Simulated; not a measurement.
# ThS (Fm-3m): notebook, part 2 of 2

## 4. Band structure, LDA

Input file input.yaml:

```yaml
crystal:
  lattice:
    - [0.0, 2.841, 2.841]
    - [2.841, 0.0, 2.841]
    - [2.841, 2.841, 0.0]
  atoms:
    - { symbol: Th, position: [0.0, 0.0, 0.0] }
    - { symbol: S, position: [0.5, 0.5, 0.5] }
hamiltonian:
  xc: lda
  pseudopotentials: { kind: paw }
kpoints:
  mp_grid: { grid: [8, 8, 8] }
  band_path:
    path:
      - [[0.0, 0.0, 0.0], [0.5, 0.0, 0.5], [0.5, 0.25, 0.75], [0.375, 0.375, 0.75], [0.0, 0.0, 0.0], [0.5, 0.5, 0.5], [0.625, 0.25, 0.625], [0.5, 0.25, 0.75], [0.5, 0.5, 0.5], [0.375, 0.375, 0.75]]
      - [[0.625, 0.25, 0.625], [0.5, 0.0, 0.5]]
    npoints: 14
scf:
  occupations: { method: fermi_dirac, width: 0.05 }
  n_extra_bands: 6
output:
  forces: true
  stress: true
  eigenvalues: true
  fatbands: false
```

Potentials or basis: built-in PAW.

Launch:

```bash
$ dft run input.yaml --threads 2 --pin off --max-ram 5632MiB --backend cpu --events-out ev --progress --plain --runs-dir out
```

The program printed:

```text
Warning: RAYON_NUM_THREADS=2 ignored (pool sized by the plan → 2); use --threads N
scf.n_extra_bands = 6 over 9 filled bands (N_el = 18.0): the run solves 15 bands
Engine: dft, aarch64-unknown-linux-gnu
Pseudopotentials: kind: paw
Pseudopotential: Th, paw, valence charge 12, recommended cutoff 420 eV (normal), Th.paw
Pseudopotential: S, paw, valence charge 6, recommended cutoff 420 eV (normal), S.paw
Functional definition: SPW92
  exchange = slater_x
  correlation = pw_c
Crystal: 2 atoms, lattice volume = 45.861 Å³
Basis set: ecut = 420 eV, 893 PW (Γ)
Bands: 15, of which v1, the nominal top of the filled ones, is band 9 counted from 1 (8 counted from 0)
Symmetry: 48 space group operations
Space group: Fm-3m (ITA 225), of the structure as read, at distance tolerance 3.6e-5 Å
k-points: 29 of 512
Non-local potential: Th, projectors of the file, l = 0: 3, l = 1: 2, l = 2: 2, l = 3: 3
Non-local potential: S, projectors of the file, l = 0: 2, l = 1: 2, l = 2: 2
PAW form: soft (Blöchl's): semilocal exchange-correlation on the pseudo side does not see the compensation charge
PAW frozen core: Th, regenerated for the run's functional, and the local potential with it (the file was generated under x = pbe(κ = 0.804, μ = 0.2195149727645171), c = pbe(β = 0.06672455060314922))
PAW frozen core: S, regenerated for the run's functional, and the local potential with it (the file was generated under x = pbe(κ = 0.804, μ = 0.2195149727645171), c = pbe(β = 0.06672455060314922))
PAW one-centre angular grid: Th, 590 points (default); XC on 64 Gauss nodes
PAW one-centre angular grid: S, 110 points (default); XC on 64 Gauss nodes
Initial density: superposition of atomic densities (neutral atoms: chi_scale 0, normalization atom), corrected by the library's trained network
Initial wavefunctions: pseudopotential atomic-orbital guess
Functional: x = slater, c = lda
SCF iter   1: F=—  HF=-13745.877845 eV  |F-HF|=—  |Δ(HF+E_count)|=         —  Δρ=4.07e-3  dr2=4.60e-3  ethr=1.77e-3  ⟨swp⟩=5.1  Hψ=2182  notcnv=0
preconditioner: auto → Kerker (q_TF=auto, 2.335 Å⁻¹)  [metal: Δε(μ)=0.012 eV  Ē_g=12.176 eV  σ=0.050 eV  W_gap=0.06  n_scr=14 (ndim 8)  ℏωp=21.9 eV  f_vac=0.000  D(μ)=2.17/eV (n_scr^D=14)]
SCF iter   2: F=—  HF=-13745.876107 eV  |F-HF|=—  |Δ(HF+E_count)|=   1.74e-3  Δρ=2.29e-3  dr2=1.20e-3  ethr=2.55e-5  ⟨swp⟩=2.7  Hψ=1044  notcnv=0  defer=6
SCF iter   3: F=—  HF=-13745.875935 eV  |F-HF|=—  |Δ(HF+E_count)|=   1.72e-4  Δρ=3.68e-4  dr2=4.08e-5  ethr=6.64e-6  ⟨swp⟩=2.9  Hψ=816  notcnv=0  defer=6
SCF iter   4: F=—  HF=-13745.875932 eV  |F-HF|=—  |Δ(HF+E_count)|=   2.53e-6  Δρ=1.02e-4  dr2=3.13e-6  ethr=2.27e-7  ⟨swp⟩=2.0  Hψ=556  notcnv=0  defer=6
iter 5 did not close the SCF: its close was put off for the readings that it lacked (scf_convergence_deferred on its scf_iter line)
SCF iter   5: F=-13745.875932 eV  HF=-13745.875932 eV  |F-HF|=3.25e-8  |Δ(HF+E_count)|=   4.73e-7  Δρ=1.31e-5  dr2=8.98e-8  ethr=1.74e-8  ⟨swp⟩=2.2  Hψ=690  notcnv=0  defer=6
SCF iter   6: F=-13745.875932 eV  HF=-13745.875932 eV  |F-HF|=2.00e-9  |Δ(HF+E_count)|=   6.68e-9  Δρ=4.17e-6  dr2=5.37e-9  ethr=4.99e-10  ⟨swp⟩=3.8  Hψ=1738  notcnv=0
SCF 1 converged in 6 iterations: F = -13745.875932 eV  dr2 = 5.37e-9
NSCF: frozen V_eff on 142 k-points
SCF converged after 6 iterations
Free energy (F): -13745.875932 eV
Harris-Foulkes:  -13745.875932 eV  (|F-HF|=2.00e-9)
Internal energy: -13745.859682 eV  (E = F + TS)
E sigma→0 (E₀):  -13745.867807 eV
Entropy (-TS):   -0.016250 eV (-8.125 meV/atom)
Fermi energy:    14.874115 eV
--- Per-component energies (eV) ---
  E_band       = 19.556017
  E_kinetic    = 338.219243
  E_local      = -389.133212  (includes V_loc(G=0)·N_el)
  E_nonlocal   = 192.488211
  E_hartree    = 101.660847
  E_xc         = -484.698940
  E_vxc        = -269.543043  (∫ρ·V_xc dr)
  E_paw        = -12260.220707  (= ΣΔE_a)
  E_vpaw       = -55.796081  (= ΣTr[D̂ρ^β])
  E_aug_tail   = 0.000001  (compensation charges beyond the density's cutoff)
  E_ewald      = -1244.569201
  E_core_change = 0.394077  (= ΣΔE_core)
  E_smearing   = -0.016250  (= −TS)
  E_closure    = -0.000000  (closes the sum)
  Σ components = -13745.875932   (vs F -13745.875932, Δ=0.00e0)
--- Forces (eV/Å), atoms counted from 1 ---
  atom   1  Th     0.00000000     0.00000000    -0.00000000
  atom   2  S      0.00000000    -0.00000000     0.00000000
  max |Σ_I F_I| component: 1.18e-29 eV/Å
--- Stress (GPa, compression-positive) ---
       -3.573749       0.000000       0.000000
       -0.000000      -3.573749      -0.000000
        0.000000       0.000000      -3.573749
  P = ⅓ Tr σ = -3.5737 GPa (-35.737 kbar)
--- Band table (eV; the first three rows and the last of 29) ---
  k-point 0: bands = ["-25.0630", "-2.6889", "-2.6889", "-2.6889", "0.0541", "10.7785", "10.7785", "10.7785", "14.3284", "14.3284", "14.3284", "15.5555", "15.5555", "15.6030", "15.6051"]
  k-point 1: bands = ["-25.0538", "-3.0652", "-2.7020", "-2.7020", "0.4978", "10.1898", "10.4561", "10.4561", "14.1415", "14.5510", "14.5510", "15.9531", "15.9531", "16.1281", "16.3891"]
  k-point 2: bands = ["-25.0312", "-3.7226", "-2.7333", "-2.7333", "1.3321", "9.1041", "9.8481", "9.8481", "14.2315", "15.1184", "15.1184", "16.5460", "16.5460", "16.8250", "17.4637"]
  k-point 28: bands = ["-24.9789", "-3.4385", "-3.4385", "-3.4192", "1.1226", "9.1233", "10.8114", "10.8114", "14.4640", "14.4640", "16.6349", "16.6349", "16.7493", "17.0045", "17.2184"]
```

Run time: 1.7 s. Hardware: 2 threads of Arm Neoverse V2, shared host; peak memory 0.3 GiB.

What came out:

```
Free energy            : -13745.8759 eV
Pressure               : -3.6 GPa
Band gap on the k mesh : none (metal or under the smearing width)
```

Levels at the corners of the path, in eV from the Fermi level:
```
point  band 6  band 7  band 8  band 9  band 10  band 11  band 12  band 13
    Γ   -4.10   -4.10   -4.10   -0.55    -0.55    -0.55     0.68     0.68
    X   -3.83   -3.83   -3.73   -2.92     1.58     1.60     1.93     1.93
    W   -5.75   -4.06   -4.06   -0.41    -0.41     1.76     1.76     1.88
    K   -5.24   -4.72   -3.97   -1.47     1.03     1.30     1.71     1.90
    Γ   -4.10   -4.10   -4.10   -0.55    -0.55    -0.55     0.68     0.68
    L   -7.00   -5.67   -5.67    0.50     1.11     1.11     2.02     2.02
    U   -5.24   -4.72   -3.97   -1.47     1.03     1.30     1.71     1.90
    W   -5.75   -4.06   -4.06   -0.41    -0.41     1.76     1.76     1.88
    L   -7.00   -5.67   -5.67    0.50     1.11     1.11     2.02     2.02
    K   -5.24   -4.72   -3.97   -1.47     1.03     1.30     1.71     1.90
    U   -5.24   -4.72   -3.97   -1.47     1.03     1.30     1.71     1.90
    X   -3.83   -3.83   -3.73   -2.92     1.58     1.60     1.93     1.93
```

Caveat: spin-orbit coupling is left out, which moves the levels of the heavy elements; the PAW data sets come from PBE, with cores solved anew for the run's functional, which leaves a small shift of forces and pressure.

## 5. Band structure, PBE

Edit input.yaml of step 4 so:

```diff
@@ -9,3 +9,3 @@
 hamiltonian:
-  xc: lda
+  xc: pbe
   pseudopotentials: { kind: paw }
```

Launch:

```bash
$ dft run input.yaml --threads 2 --pin off --max-ram 5632MiB --backend cpu --events-out ev --progress --plain --runs-dir out
```

It took 1.6 s on 2 threads of Arm Neoverse V2, shared host; peak memory 0.31 GiB.

Results (log left out):

```yaml
Free_energy: -14139.4212 eV
Pressure: 2.4 GPa
Band_gap_on_the_k_mesh: none (metal or under the smearing width)
```

Levels at the corners of the path, in eV from the Fermi level:
```
point  band 6  band 7  band 8  band 9  band 10  band 11  band 12  band 13
    Γ   -4.16   -4.16   -4.16   -0.53    -0.53    -0.53     0.70     0.70
    X   -3.90   -3.90   -3.80   -2.93     1.59     1.63     1.95     1.95
    W   -5.79   -4.12   -4.12   -0.41    -0.41     1.78     1.78     1.89
    K   -5.28   -4.78   -4.03   -1.47     1.03     1.31     1.73     1.92
    Γ   -4.16   -4.16   -4.16   -0.53    -0.53    -0.53     0.70     0.70
    L   -7.03   -5.72   -5.72    0.49     1.13     1.13     2.04     2.04
    U   -5.28   -4.78   -4.03   -1.47     1.03     1.31     1.73     1.92
    W   -5.79   -4.12   -4.12   -0.41    -0.41     1.78     1.78     1.89
    L   -7.03   -5.72   -5.72    0.49     1.13     1.13     2.04     2.04
    K   -5.28   -4.78   -4.03   -1.47     1.03     1.31     1.73     1.92
    U   -5.28   -4.78   -4.03   -1.47     1.03     1.31     1.73     1.92
    X   -3.90   -3.90   -3.80   -2.93     1.59     1.63     1.95     1.95
```

Caveat: spin-orbit coupling is left out, which moves the levels of the heavy elements.

## 6. Band structure, PBEsol

Edit input.yaml of step 5 so:

```diff
@@ -9,3 +9,3 @@
 hamiltonian:
-  xc: pbe
+  xc: pbesol
   pseudopotentials: { kind: paw }
```

Potentials or basis: built-in PAW.

Launch:

```bash
$ dft run input.yaml --threads 2 --pin off --max-ram 5632MiB --backend cpu --events-out ev --progress --plain --runs-dir out
```

Run time: 1.8 s. Hardware: 2 threads of Arm Neoverse V2, shared host; peak memory 0.31 GiB.

The run converged. Its results:

```
Free energy            : -13944.9202 eV
Pressure               : -1.8 GPa
Band gap on the k mesh : none (metal or under the smearing width)
```

Levels at the corners of the path, in eV from the Fermi level:
```
point  band 7  band 8  band 9  band 10  band 11  band 12
    Γ   -4.10   -4.10   -0.55    -0.55    -0.55     0.68
    X   -3.84   -3.74   -2.95     1.61     1.64     1.97
    W   -4.08   -4.08   -0.41    -0.41     1.80     1.80
    K   -4.73   -3.98   -1.48     1.05     1.33     1.75
    Γ   -4.10   -4.10   -0.55    -0.55    -0.55     0.68
    L   -5.69   -5.69    0.50     1.14     1.14     2.07
    U   -4.73   -3.98   -1.48     1.05     1.33     1.75
    W   -4.08   -4.08   -0.41    -0.41     1.80     1.80
    L   -5.69   -5.69    0.50     1.14     1.14     2.07
    K   -4.73   -3.98   -1.48     1.05     1.33     1.75
    U   -4.73   -3.98   -1.48     1.05     1.33     1.75
    X   -3.84   -3.74   -2.95     1.61     1.64     1.97
```

Caveat: spin-orbit coupling is left out, which moves the levels of the heavy elements; the PAW data sets come from PBE, with cores solved anew for the run's functional, which leaves a small shift of forces and pressure.

## 7. Summary

| level | spin | k mesh | cutoff (eV) | gap on the mesh (eV) | pressure (GPa) |
| --- | --- | --- | --- | --- | --- |
| r2SCAN | off | 6 × 6 × 6 | 500 | none | 3.2 |
| r2SCAN | SOC, no magnetisation | 6 × 6 × 6 | 500 | none | 2.9 |
| LDA | off | 8 × 8 × 8 | 420 | none | -3.6 |
| PBE | off | 8 × 8 × 8 | 420 | none | 2.4 |
| PBEsol | off | 8 × 8 × 8 | 420 | none | -1.8 |

Alike in all rows: task band structure; potentials or basis built-in PAW; cell as given; smearing fermi-dirac 0.05 eV.

Every run on the cell as given and a fine mesh finds a metal. The pressure there spans -3.6 GPa (LDA) to 3.2 GPa (r2SCAN); a positive pressure means that this level wants a larger cell, a negative one a smaller.

Caveats: spin-orbit coupling is left out, which moves the levels of the heavy elements (some runs); the PAW data sets come from PBE, with cores solved anew for the run's functional, which leaves a small shift of forces and pressure (some runs); the magnetic or orbital state may not be the lowest (some runs).

Absolute energies hang on the potentials; compare differences alone.
